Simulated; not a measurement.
# Ta (P6_3/mmc): settings compared

The runs below take Ta through relaxation of cell and atoms, with RPBE+D3(BJ), RPBE+D4.

All numbers are computed with an electronic-structure code; they aren't measurements. Logs are shortened: lines on timing, memory, paths and dates and some standing lists are left out, and cuts for length are marked.

## 1. The crystal as given

The structure is hexagonal, space group P6_3/mmc (No. 194). Conventional cell: a = 2.900 Å, b = 2.900 Å, c = 5.166 Å, α = 90.00°, β = 90.00°, γ = 120.00°. Ta (site symmetry -6m2) is surrounded by 12 Ta at 2.90 to 3.08 Å.

This isn't the form of Ta at room conditions, which is bcc.

## 2. Relaxation of cell and atoms, RPBE+D3(BJ)

File input.yaml:

```yaml
crystal:
  lattice:
    - [2.9003720726, 0.0, 0.0]
    - [-1.4501860363, 2.5117958953, 0.0]
    - [0.0, 0.0, 5.166274]
  atoms:
    - { symbol: Ta, position: [0.3333333333, 0.6666666667, 0.25] }
    - { symbol: Ta, position: [0.6666666667, 0.3333333333, 0.75] }
hamiltonian:
  xc: rpbe
  pseudopotentials: { kind: paw }
  dispersion: d3bj
kpoints:
  mp_grid: { grid: [11, 11, 5] }
scf:
  occupations: { method: fermi_dirac, width: 0.05 }
output:
  forces: true
  stress: true
  eigenvalues: true
relax:
  f_tol: 0.01
  max_steps: 40
  cell: { stress_tol: 0.05 }
```

Potentials or basis: built-in PAW.

Launch:

```
$ dft run input.yaml --threads 2 --pin off --max-ram 5632MiB --backend cpu --events-out ev --progress --plain --runs-dir out
```

Standard output:

```text
Warning: RAYON_NUM_THREADS=2 ignored (pool sized by the plan → 2); use --threads N
Engine: dft, x86_64-unknown-linux-gnu
Pseudopotentials: kind: paw
Pseudopotential: Ta, paw, valence charge 13, recommended cutoff 420 eV (normal), Ta.paw
Functional definition: RPBE
  parameter kappa = 0.804
  parameter beta = 0.06672455060314922
  exchange = rpbe_x(kappa = kappa, mu = beta*pi^2/3)
  correlation = pbe_c(beta = beta)
Crystal: 2 atoms, lattice volume = 37.637 Å³
Basis set: ecut = 420 eV, 725 PW (Γ), exchange–correlation on 40×40×72 points (8 copies of the dense FFT grid, shifted against one another)
Bands: 17, of which v1, the nominal top of the filled ones, is band 13 counted from 1 (12 counted from 0)
Symmetry: 24 space group operations
Space group: P63/mmc (ITA 194), of the structure as read, at distance tolerance 3.4e-5 Å
k-points: 48 of 605
Non-local potential: Ta, projectors of the file, l = 0: 3, l = 1: 2, l = 2: 2, l = 3: 1
PAW form: soft (Blöchl's): semilocal exchange-correlation on the pseudo side does not see the compensation charge
PAW frozen core: Ta, regenerated for the run's functional, and the local potential with it (the file was generated under x = pbe(κ = 0.804, μ = 0.2195149727645171), c = pbe(β = 0.06672455060314922))
PAW one-centre angular grid: Ta, 590 points (default); XC on 64 Gauss nodes
Initial density: superposition of atomic densities (neutral atoms: chi_scale 0, normalization atom), corrected by the library's trained network
Initial wavefunctions: pseudopotential atomic-orbital guess
Functional: x = rpbe, c = pbe(β = 0.06672455060314922)
SCF iter   1: F=—  HF=-19898.258791 eV  |F-HF|=—  |Δ(HF+E_count)|=         —  Δρ=6.13e-3  dr2=9.65e-3  ethr=1.77e-3  ⟨swp⟩=5.5  Hψ=3683  notcnv=0
preconditioner: auto → Kerker (q_TF=auto, 2.565 Å⁻¹)  [metal: Δε(μ)=0.031 eV  Ē_g=4.549 eV  σ=0.050 eV  W_gap=0.15  n_scr=10 (ndim 8)  ℏωp=19.1 eV  f_vac=0.000  D(μ)=2.30/eV (n_scr^D=22)]
SCF iter   2: F=—  HF=-19898.257665 eV  |F-HF|=—  |Δ(HF+E_count)|=   1.13e-3  Δρ=3.77e-3  dr2=4.20e-3  ethr=3.71e-5  ⟨swp⟩=1.4  Hψ=1253  notcnv=0
SCF iter   3: F=—  HF=-19898.256810 eV  |F-HF|=—  |Δ(HF+E_count)|=   8.55e-4  Δρ=5.06e-4  dr2=5.26e-5  ethr=1.62e-5  ⟨swp⟩=2.0  Hψ=1053  notcnv=0
SCF iter   4: F=—  HF=-19898.256834 eV  |F-HF|=—  |Δ(HF+E_count)|=   2.43e-5  Δρ=1.14e-4  dr2=3.57e-6  ethr=2.02e-7  ⟨swp⟩=2.4  Hψ=1388  notcnv=0
SCF iter   5: F=—  HF=-19898.256834 eV  |F-HF|=—  |Δ(HF+E_count)|=   3.05e-8  Δρ=2.70e-5  dr2=1.08e-7  ethr=1.37e-8  ⟨swp⟩=2.1  Hψ=1134  notcnv=0
SCF iter   6: F=-19898.256834 eV  HF=-19898.256834 eV  |F-HF|=7.09e-10  |Δ(HF+E_count)|=   3.88e-8  Δρ=4.49e-6  dr2=3.97e-9  ethr=3.85e-10  ⟨swp⟩=4.4  Hψ=2751  notcnv=0
SCF 1 converged in 6 iterations: F = -19898.256834 eV  dr2 = 3.97e-9
relax step   1: F+E_penalty+E_count = -19898.25683382 eV  Δ(F+E_penalty+E_count) = +0.000e0 eV  max|allowed force component| = 4.048e-17 eV/Å  Δτ_max = 0.0000 Å  P = -38.391 GPa  Ω = 37.637 Å³  (6 SCF iters, dr2 threshold 1.00e-7 eV, accepted)
Crystal: 2 atoms, lattice volume = 32.834 Å³
Basis set: ecut = 420 eV, 653 PW (Γ), exchange–correlation on 40×40×72 points (8 copies of the dense FFT grid, shifted against one another)
Initial density: handed on by an earlier stage of this run
Initial wavefunctions: those handed on with the density
iter 1 solved again at ethr=1.65e-5 eV; its pass at ethr=3.10e-3 eV (dr2=4.28e-3 eV) is discarded
SCF iter   1: F=—  HF=-19899.090544 eV  |F-HF|=—  |Δ(HF+E_count)|=         —  Δρ=4.25e-3  dr2=3.69e-3  ethr=1.65e-5  ⟨swp⟩=2.3  Hψ=5699  notcnv=0
preconditioner: auto → Kerker (q_TF=auto, 2.624 Å⁻¹)  [metal: Δε(μ)=0.040 eV  Ē_g=5.171 eV  σ=0.050 eV  W_gap=0.19  n_scr=10 (ndim 8)  ℏωp=20.5 eV  f_vac=0.000  D(μ)=1.58/eV (n_scr^D=22)]
SCF iter   2: F=—  HF=-19899.092147 eV  |F-HF|=—  |Δ(HF+E_count)|=   1.60e-3  Δρ=2.51e-3  dr2=1.36e-3  ethr=1.42e-5  ⟨swp⟩=1.0  Hψ=816  notcnv=0
SCF iter   3: F=—  HF=-19899.092487 eV  |F-HF|=—  |Δ(HF+E_count)|=   3.40e-4  Δρ=3.05e-4  dr2=3.17e-5  ethr=5.24e-6  ⟨swp⟩=2.1  Hψ=1089  notcnv=0
SCF iter   4: F=—  HF=-19899.092482 eV  |F-HF|=—  |Δ(HF+E_count)|=   4.55e-6  Δρ=4.49e-5  dr2=4.19e-7  ethr=1.22e-7  ⟨swp⟩=2.6  Hψ=1306  notcnv=0
iter 5 did not close the SCF: its close was put off for the readings that it lacked (scf_convergence_deferred on its scf_iter line)
SCF iter   5: F=-19899.092482 eV  HF=-19899.092482 eV  |F-HF|=2.28e-9  |Δ(HF+E_count)|=   5.76e-8  Δρ=9.04e-6  dr2=2.20e-8  ethr=1.61e-9  ⟨swp⟩=2.4  Hψ=1443  notcnv=0
SCF iter   6: F=-19899.092482 eV  HF=-19899.092482 eV  |F-HF|=3.64e-12  |Δ(HF+E_count)|=  7.93e-10  Δρ=1.52e-6  dr2=4.32e-10  ethr=8.45e-11  ⟨swp⟩=2.0  Hψ=2440  notcnv=0
SCF 2 converged in 6 iterations: F = -19899.092482 eV  dr2 = 4.32e-10
relax step   2: F+E_penalty+E_count = -19899.09248198 eV  Δ(F+E_penalty+E_count) = -8.356e-1 eV  max|allowed force component| = 1.793e-17 eV/Å  Δτ_max = 0.0000 Å  P = -14.078 GPa  Ω = 32.834 Å³  energy of the carried Pulay correction = +2.006e-3 eV  (6 SCF iters, dr2 threshold 2.00e-7 eV, accepted)
Crystal: 2 atoms, lattice volume = 30.546 Å³
[... 55 lines left out ...]
Crystal: 2 atoms, lattice volume = 31.012 Å³
iter 1 solved again at ethr=2.08e-10 eV; its pass at ethr=3.10e-3 eV (dr2=5.40e-8 eV) is discarded
SCF iter   1: F=—  HF=-19899.178578 eV  |F-HF|=—  |Δ(HF+E_count)|=         —  Δρ=1.70e-5  dr2=7.56e-8  ethr=2.08e-10  ⟨swp⟩=3.6  Hψ=5621  notcnv=0
preconditioner: auto → Kerker (q_TF=auto, 2.649 Å⁻¹)  [metal: Δε(μ)=0.040 eV  Ē_g=5.450 eV  σ=0.050 eV  W_gap=0.20  n_scr=10 (ndim 8)  ℏωp=21.1 eV  f_vac=0.000  D(μ)=1.63/eV (n_scr^D=22)]
SCF iter   2: F=—  HF=-19899.178567 eV  |F-HF|=—  |Δ(HF+E_count)|=   1.10e-5  Δρ=1.00e-5  dr2=2.68e-8  ethr=2.08e-10  ⟨swp⟩=2.7  Hψ=1271  notcnv=0
iter 3 did not close the SCF: its close was put off for the readings that it lacked (scf_convergence_deferred on its scf_iter line)
SCF iter   3: F=-19899.178567 eV  HF=-19899.178567 eV  |F-HF|=3.64e-12  |Δ(HF+E_count)|=   6.22e-9  Δρ=1.07e-6  dr2=2.10e-10  ethr=1.03e-10  ⟨swp⟩=2.2  Hψ=1071  notcnv=0
iter 4 did not close the SCF: its close was put off for the readings that it lacked (scf_convergence_deferred on its scf_iter line)
SCF iter   4: F=-19899.178567 eV  HF=-19899.178567 eV  |F-HF|=3.64e-12  |Δ(HF+E_count)|=  7.28e-12  Δρ=1.86e-7  dr2=6.17e-12  ethr=1.00e-12  ⟨swp⟩=2.6  Hψ=1300  notcnv=0
iter 5 did not close the SCF: its close was put off for the readings that it lacked (scf_convergence_deferred on its scf_iter line)
SCF iter   5: F=-19899.178567 eV  HF=-19899.178567 eV  |F-HF|=0.00e0  |Δ(HF+E_count)|=  3.64e-12  Δρ=4.82e-8  dr2=2.39e-13  ethr=1.00e-12  ⟨swp⟩=1.0  Hψ=816  notcnv=0
iter 6 did not close the SCF: its close was put off for the readings that it lacked (scf_convergence_deferred on its scf_iter line)
SCF iter   6: F=-19899.178567 eV  HF=-19899.178567 eV  |F-HF|=7.28e-12  |Δ(HF+E_count)|=    0.00e0  Δρ=8.59e-9  dr2=1.65e-14  ethr=1.00e-12  ⟨swp⟩=1.0  Hψ=816  notcnv=0
SCF iter   7: F=-19899.178567 eV  HF=-19899.178567 eV  |F-HF|=7.28e-12  |Δ(HF+E_count)|=    0.00e0  Δρ=1.59e-9  dr2=4.90e-16  ethr=1.00e-12  ⟨swp⟩=1.0  Hψ=1824  notcnv=0
SCF 7 converged in 7 iterations: F = -19899.178567 eV  dr2 = 4.90e-16
relax step   7: F+E_penalty+E_count = -19899.17856718 eV  Δ(F+E_penalty+E_count) = -5.428e-6 eV  max|allowed force component| = 7.401e-17 eV/Å  Δτ_max = 0.0000 Å  P = +0.000 GPa  Ω = 31.012 Å³  energy of the carried Pulay correction = +3.743e-6 eV  (7 SCF iters, dr2 threshold 2.09e-8 eV, accepted)
iter 1 solved again at ethr=1.00e-7 eV; its pass at ethr=3.10e-3 eV (dr2=2.61e-5 eV) is discarded
SCF iter   1: F=—  HF=-19899.178576 eV  |F-HF|=—  |Δ(HF+E_count)|=         —  Δρ=1.22e-6  dr2=8.69e-11  ethr=1.00e-7  ⟨swp⟩=3.2  Hψ=5791  notcnv=0
eigensolver tolerance schedule: the retry pair's looser diagonalisation over-reported the residual by 300334.71 of it (diagonalisation noise at an unbounded share of the residual, at the tolerance the schedule requests for it); recorded, not acted on — ethr = c·dr2/N_el stays at c = 1.0e-1
SCF iter   2: F=—  HF=-19899.178564 eV  |F-HF|=—  |Δ(HF+E_count)|=   1.17e-5  Δρ=4.30e-7  dr2=9.75e-12  ethr=1.00e-12  ⟨swp⟩=3.8  Hψ=2182  notcnv=0
iter 3 did not close the SCF: its close was put off for the readings that it lacked (scf_convergence_deferred on its scf_iter line)
SCF iter   3: F=-19899.178564 eV  HF=-19899.178564 eV  |F-HF|=7.28e-12  |Δ(HF+E_count)|=  1.82e-11  Δρ=2.88e-7  dr2=4.82e-12  ethr=1.00e-12  ⟨swp⟩=1.0  Hψ=816  notcnv=0
iter 4 did not close the SCF: its close was put off for the readings that it lacked (scf_convergence_deferred on its scf_iter line)
SCF iter   4: F=-19899.178564 eV  HF=-19899.178564 eV  |F-HF|=0.00e0  |Δ(HF+E_count)|=    0.00e0  Δρ=2.05e-8  dr2=9.86e-14  ethr=1.00e-12  ⟨swp⟩=1.0  Hψ=816  notcnv=0
iter 5 did not close the SCF: its close was put off for the readings that it lacked (scf_convergence_deferred on its scf_iter line)
SCF iter   5: F=-19899.178564 eV  HF=-19899.178564 eV  |F-HF|=0.00e0  |Δ(HF+E_count)|=    0.00e0  Δρ=9.45e-9  dr2=1.35e-14  ethr=1.00e-12  ⟨swp⟩=1.0  Hψ=816  notcnv=0
iter 6 did not close the SCF: its close was put off for the readings that it lacked (scf_convergence_deferred on its scf_iter line)
SCF iter   6: F=-19899.178564 eV  HF=-19899.178564 eV  |F-HF|=1.46e-11  |Δ(HF+E_count)|=  7.28e-12  Δρ=5.54e-9  dr2=2.75e-15  ethr=1.00e-12  ⟨swp⟩=1.0  Hψ=816  notcnv=0
SCF iter   7: F=-19899.178564 eV  HF=-19899.178564 eV  |F-HF|=1.09e-11  |Δ(HF+E_count)|=  1.46e-11  Δρ=2.80e-9  dr2=6.60e-16  ethr=1.00e-12  ⟨swp⟩=2.2  Hψ=2053  notcnv=0
SCF 8 converged in 7 iterations: F = -19899.178564 eV  dr2 = 6.60e-16
relax step   8: F+E_penalty+E_count = -19899.17856383 eV  Δ(F+E_penalty+E_count) = +3.346e-6 eV  max|allowed force component| = 7.864e-17 eV/Å  Δτ_max = 0.0000 Å  P = +0.000 GPa  Ω = 31.012 Å³  stress off target by 3.70e-3 GPa  SCF on the basis re-selected at this cell (its energy is not comparable with the rows above)  (7 SCF iters)
basis re-selected at this cell: Δ(F+E_penalty+E_count) = +3.346e-6 eV, ΔP = -0.000 GPa vs the last step (what re-selecting the basis moved, of the pressure what is left beyond the Pulay correction that the steps carried, after the strain that the cell walked since its last selection, with what the two solves' SCF thresholds leave and, on support functions, any second-order correction that the steps lacked; it is no measure of the basis error at this ecutwfc). This SCF's stress stands 3.70e-3 GPa from its target on what of the cell is left free (relax.cell.stress_tol is 5.00e-2 GPa) and its largest allowed force component is 7.86e-17 eV/Å (relax.f_tol is 1.00e-2 eV/Å): within both
SCF converged after 7 iterations
Free energy (F): -19899.178564 eV
Harris-Foulkes:  -19899.178564 eV  (|F-HF|=1.09e-11)
Internal energy: -19899.164870 eV  (E = F + TS)
E sigma→0 (E₀):  -19899.171717 eV
Entropy (-TS):   -0.013694 eV (-6.847 meV/atom)
Fermi energy:    22.613174 eV
--- Per-component energies (eV) ---
  E_band       = -112.860410
  E_kinetic    = 746.528220
  E_local      = -924.789743  (includes V_loc(G=0)·N_el)
  E_nonlocal   = 32.240256
  E_hartree    = 337.140672
  E_xc         = -442.104288
  E_vxc        = -414.066480  (∫ρ·V_xc dr)
  E_paw        = -16820.085638  (= ΣΔE_a)
  E_vpaw       = -227.054332  (= ΣTr[D̂ρ^β])
  E_aug_tail   = 0.000325  (compensation charges beyond the density's cutoff)
  E_ewald      = -2816.899235
  E_disp       = -11.139786  (pairwise vdW)
  E_core_change = -0.055653  (= ΣΔE_core)
  E_smearing   = -0.013694  (= −TS)
  E_closure    = 0.000000  (closes the sum)
  Σ components = -19899.178564   (vs F -19899.178564, Δ=0.00e0)
--- Forces (eV/Å), atoms counted from 1 ---
  atom   1  Ta    -0.00000000    -0.00000000     0.00000000
  atom   2  Ta     0.00000000     0.00000000     0.00000000
  max |Σ_I F_I| component: 1.62e-17 eV/Å
--- Stress (GPa, compression-positive) ---
       -0.001622      -0.000000       0.000000
       -0.000000      -0.001622       0.000000
        0.000000       0.000000       0.003697
  P = ⅓ Tr σ = 0.0002 GPa (0.002 kbar)
--- Band table (eV; the first three rows and the last of 48) ---
  k-point 0: bands = ["-44.5977", "-44.4403", "-12.0738", "-10.4288", "-10.3831", "-10.3831", "-10.2138", "-10.2138", "13.7013", "17.0321", "21.9841", "23.0863", "23.0863", "23.3794", "23.8998", "23.8998", "25.9254"]
  k-point 1: bands = ["-44.5829", "-44.4556", "-11.9299", "-10.6013", "-10.3671", "-10.3671", "-10.2301", "-10.2301", "14.1542", "16.9688", "21.7534", "22.5957", "23.0159", "23.0159", "23.6894", "23.6894", "26.4076"]
  k-point 2: bands = ["-44.5439", "-44.4952", "-11.5415", "-11.0354", "-10.3250", "-10.3250", "-10.2727", "-10.2727", "15.3038", "16.4775", "21.3484", "21.4939", "23.0251", "23.0251", "23.2875", "23.2875", "27.4804"]
  k-point 47: bands = ["-44.3239", "-44.3189", "-11.8397", "-11.7963", "-11.4707", "-11.3603", "-10.7507", "-10.7064", "18.9501", "19.4070", "20.3020", "20.4566", "21.9130", "22.2242", "24.3519", "25.0703", "28.7482"]
--- Relaxed structure (6 steps of the walk, 6 accepted, 2 SCFs on fresh bases) ---
  F+E_penalty+E_count = -19899.17856383 eV   max|allowed force component| = 7.864e-17 eV/Å   (the final SCF, on the basis selected at the relaxed cell)
  cell:  # Å, volume = 31.0115 Å³
    - [2.7396822499356825, 1.7362721599400482e-36, 0.0]
    - [-1.3698411249678413, 2.3726344267416084, 0.0]
    - [0.0, 0.0, 4.770811990120208]
  atoms:
    - { symbol: Ta, position: [0.3333333333333333, 0.6666666666666666, 0.25] }
    - { symbol: Ta, position: [0.6666666666666666, 0.3333333333333333, 0.7499999999999999] }
```

Run time: 17 s. Hardware: 2 threads of Intel Xeon at 2.50GHz (Skylake/Cascade Lake), shared host; peak memory 0.35 GiB.

Results:

```yaml
Free_energy: -19899.1786 eV
Relaxed_volume: 15.51 Å³/atom
Relaxed_cell: a = 2.740 Å, b = 2.740 Å, c = 4.771 Å, α = 90.00°, β = 90.00°, γ = 120.00°
Space_group_after_relaxing_to_0.05_Å: P6_3/mmc (No. 194)
Energy_gained_by_relaxing: 460.9 meV/atom
Ionic_steps: 8
Pressure_after_relaxing: 0.0 GPa
Band_gap_on_the_k_mesh: none (metal or under the smearing width)
```

The path:
| step | energy change (eV) | largest force (eV/Å) | volume (Å³) |
| --- | --- | --- | --- |
| 1 | 0.0000 | 0.0000 | 37.64 |
| 2 | -0.8356 | 0.0000 | 32.83 |
| 3 | -0.9170 | 0.0000 | 30.55 |
| 4 | -0.9230 | 0.0000 | 31.05 |
| 5 | -0.9231 | 0.0000 | 31.02 |
| 6 | -0.9217 | 0.0000 | 31.02 |
| 7 | -0.9217 | 0.0000 | 31.01 |
| 8 | -0.9217 | 0.0000 | 31.01 |

Final structure:
```
Ta
1.0
     2.73968    0.00000    0.00000
    -1.36984    2.37263    0.00000
     0.00000    0.00000    4.77081
Ta
2
Cartesian
  0.0000 1.5818 1.1927
  1.3698 0.7909 3.5781
```

Levels at points of the mesh, in eV from the Fermi level:
```
           k point  band 10  band 11  band 12  band 13  band 14  band 15  band 16  band 17
(0.00, 0.00, 0.00)    -5.58    -0.63     0.47     0.47     0.77     1.29     1.29     3.31
```

Caveat: the volume moved by over 15 %; the plane-wave basis is chosen anew once the cell has moved, so the energies of steps on either side of that aren't comparable; pairwise dispersion overbinds metals, which lowers pressure and volume; the PAW data sets come from PBE, with cores solved anew for the run's functional, which leaves a small shift of forces and pressure.

[end of part 1 of 2]
